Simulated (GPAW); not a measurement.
The system is InTe.

```
Te In
1.0
     3.88236    0.00000    0.00000
     0.00000    3.88236    0.00000
     0.00000    0.00000    3.88236
Te In
1 1
Direct
  0.50000 0.50000 0.50000
  0.00000 0.00000 0.00000
```

The cell comes from a database or a generator and needn't be the stable form of this composition.

Base run:

```yaml
Program: GPAW 26.7.0
Functional: LDA
Potentials_or_basis: the program's PAW data sets (release 1.2.1) made for this functional
Cutoff: 450 eV
Basis: pw
k_mesh: 6 × 6 × 6
Occupations: fermi-dirac, width 0.05 eV
Spin: no spin polarisation
```

Its results: band gap on the k mesh none (metal or under the smearing width); pressure -5.3 GPa.

**Question.** The run is repeated on the same cell with these changes: functional from LDA to PBE; potentials or basis from the program's PAW data sets (release 1.2.1) made for this functional to GPAW PAW data sets (gpaw-data 1.2.1). What comes out?

**Answer.** Band gap on the k mesh none (metal or under the smearing width); pressure -1.4 GPa.

Caveats: the cutoff is short for stress and forces, so pressures can be off by a GPa or more.

Wall time of the runs with 2 atoms in the input: LDA single point, 4.7 s; PBE single point, 5.7 s. They ran on one thread of Arm Neoverse V2. This isn't a like-for-like benchmark. The hosts were shared, so the times are rough.
